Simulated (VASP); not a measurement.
Here is a VASP 6.6.1 calculation.

POSCAR

```
CuO
1.0
    2.3418500000     -1.7113000000      0.0000000000
    2.3418500000      1.7113000000      0.0000000000
   -0.8500274268      0.0000000000      5.0578693947
Cu O
2 2
Direct
    0.5000000000      0.0000000000      0.5000000000
    0.0000000000      0.5000000000      0.0000000000
    0.4184000000      0.5816000000      0.7500000000
    0.5816000000      0.4184000000      0.2500000000
```

INCAR.step1

```
  ALGO = Fast
  EDIFF = 1E-6
  ENCUT = 520
  GGA = PE
  ISIF = 2
  ISMEAR = 0
  LASPH = True
  LCHARG = True
  LREAL = False
  LWAVE = True
  NELM = 60
  PREC = Accurate
  SIGMA = 0.02
```

INCAR.step2

```
  ALGO = Fast
  EDIFF = 1E-6
  ENCUT = 520
  GGA = PE
  ICHARG = 11
  ISIF = 2
  ISMEAR = 0
  ISTART = 1
  ISYM = -1
  LASPH = True
  LCHARG = False
  LREAL = False
  LSCDM = True
  LWAVE = False
  NELM = 60
  NUM_WANN = 17
  PREC = Accurate
  SIGMA = 0.02
```

Contents of KPOINTS:

```
k-points
0
Gamma
  5 5 3
```

KPOINTS_OPT

```
path GYFLI,I1ZF1,YX1,XGN,MG
12
line-mode
reciprocal
 0.0000000000  0.0000000000  0.0000000000  G
-0.5000000000 -0.5000000000  0.0000000000  Y

-0.5000000000 -0.5000000000  0.0000000000  Y
-0.5247847702 -0.5247847702  0.3275098836  F

-0.5247847702 -0.5247847702  0.3275098836  F
-0.5000000000 -0.5000000000  0.5000000000  L

-0.5000000000 -0.5000000000  0.5000000000  L
-0.6335075857 -0.3664924143  0.5000000000  I

-0.3664924143  0.3664924143  0.5000000000  I1
 0.0000000000  0.0000000000  0.5000000000  Z

 0.0000000000  0.0000000000  0.5000000000  Z
-0.4752152298 -0.4752152298  0.6724901164  F1

-0.5000000000 -0.5000000000  0.0000000000  Y
-0.6127316330 -0.3872683670  0.0000000000  X1

-0.3872683670  0.3872683670  0.0000000000  X
 0.0000000000  0.0000000000  0.0000000000  G

 0.0000000000  0.0000000000  0.0000000000  G
-0.5000000000  0.0000000000  0.0000000000  N

-0.5000000000  0.0000000000  0.5000000000  M
 0.0000000000  0.0000000000  0.0000000000  G
```

KPOINTS_WAN

```
path GYFLI,I1ZF1,YX1,XGN,MG
12
line-mode
reciprocal
 0.0000000000  0.0000000000  0.0000000000  G
-0.5000000000 -0.5000000000  0.0000000000  Y

-0.5000000000 -0.5000000000  0.0000000000  Y
-0.5247847702 -0.5247847702  0.3275098836  F

-0.5247847702 -0.5247847702  0.3275098836  F
-0.5000000000 -0.5000000000  0.5000000000  L

-0.5000000000 -0.5000000000  0.5000000000  L
-0.6335075857 -0.3664924143  0.5000000000  I

-0.3664924143  0.3664924143  0.5000000000  I1
 0.0000000000  0.0000000000  0.5000000000  Z

 0.0000000000  0.0000000000  0.5000000000  Z
-0.4752152298 -0.4752152298  0.6724901164  F1

-0.5000000000 -0.5000000000  0.0000000000  Y
-0.6127316330 -0.3872683670  0.0000000000  X1

-0.3872683670  0.3872683670  0.0000000000  X
 0.0000000000  0.0000000000  0.0000000000  G

 0.0000000000  0.0000000000  0.0000000000  G
-0.5000000000  0.0000000000  0.0000000000  N

-0.5000000000  0.0000000000  0.5000000000  M
 0.0000000000  0.0000000000  0.0000000000  G
```

Potentials or basis: VASP PAW PBE potentials, release 64 (Cu, O).

The run is started by

```bash
$ cat potpaw_PBE.64/Cu/POTCAR potpaw_PBE.64/O/POTCAR > POTCAR
$ cp INCAR.step1 INCAR
$ mpirun -np 1 vasp_std > vasp.out
$ cp INCAR.step2 INCAR
$ mpirun -np 1 vasp_std > vasp.out
```

**Question.** What does it give for the band gap along the path?

**Answer.** None (metal or under the smearing width).

Levels at the corners of the path, in eV from the Fermi level:
| point | band 13 | band 14 | band 15 | band 16 | band 17 | band 18 | band 19 | band 20 | band 21 |
| --- | --- | --- | --- | --- | --- | --- | --- | --- | --- |
| Γ | -2.40 | -2.24 | -2.18 | -1.68 | 0.20 | 0.93 | 1.72 | 6.04 | 8.16 |
| Y | -2.16 | -2.14 | -1.68 | -1.23 | -0.67 | 1.05 | 3.36 | 7.11 | 8.53 |
| Y | -2.16 | -2.14 | -1.68 | -1.23 | -0.67 | 1.05 | 3.36 | 7.11 | 8.53 |
| F | -1.91 | -1.86 | -1.35 | -1.35 | -0.68 | 0.17 | 4.26 | 6.17 | 8.72 |
| F | -1.91 | -1.86 | -1.35 | -1.35 | -0.68 | 0.17 | 4.26 | 6.17 | 8.72 |
| L | -1.67 | -1.67 | -1.32 | -1.32 | -0.44 | -0.44 | 5.23 | 5.23 | 9.04 |
| L | -1.67 | -1.67 | -1.32 | -1.32 | -0.44 | -0.44 | 5.23 | 5.23 | 9.04 |
| I | -1.82 | -1.82 | -1.51 | -1.51 | -0.31 | -0.31 | 5.86 | 5.86 | 9.13 |
| I1 | -1.82 | -1.82 | -1.51 | -1.51 | -0.31 | -0.31 | 5.86 | 5.86 | 9.13 |
| Z | -2.24 | -2.24 | -1.53 | -1.53 | 0.23 | 0.23 | 3.94 | 3.94 | 11.70 |
| Z | -2.24 | -2.24 | -1.53 | -1.53 | 0.23 | 0.23 | 3.94 | 3.94 | 11.70 |
| F1 | -1.91 | -1.86 | -1.35 | -1.35 | -0.68 | 0.17 | 4.26 | 6.17 | 8.72 |
| Y | -2.16 | -2.14 | -1.68 | -1.23 | -0.67 | 1.05 | 3.36 | 7.11 | 8.53 |
| X1 | -2.10 | -2.03 | -1.41 | -1.35 | -1.32 | 0.87 | 4.88 | 7.21 | 7.71 |
| X | -2.10 | -2.03 | -1.41 | -1.35 | -1.32 | 0.87 | 4.88 | 7.21 | 7.71 |
| Γ | -2.40 | -2.24 | -2.18 | -1.68 | 0.20 | 0.93 | 1.72 | 6.04 | 8.16 |
| Γ | -2.40 | -2.24 | -2.18 | -1.68 | 0.20 | 0.93 | 1.72 | 6.04 | 8.16 |
| N | -2.07 | -1.62 | -1.52 | -1.43 | -0.01 | 0.24 | 4.88 | 6.32 | 6.96 |
| M | -2.23 | -2.17 | -1.75 | -1.62 | -0.11 | 0.73 | 5.13 | 6.55 | 8.07 |
| Γ | -2.40 | -2.24 | -2.18 | -1.68 | 0.20 | 0.93 | 1.72 | 6.04 | 8.16 |

Caveat: the k mesh is coarse (spacing up to 0.46 Å⁻¹), so the values aren't converged; the run has no spin polarisation; semilocal functionals often make such compounds metallic where correlation or magnetic order opens a gap, which also shifts bond lengths.

Run time: the VASP run behind this (4 atoms in its input) needed 44 s of wall time on one MPI rank of Intel Xeon 6975P-C (Granite Rapids). The host was shared with other jobs.
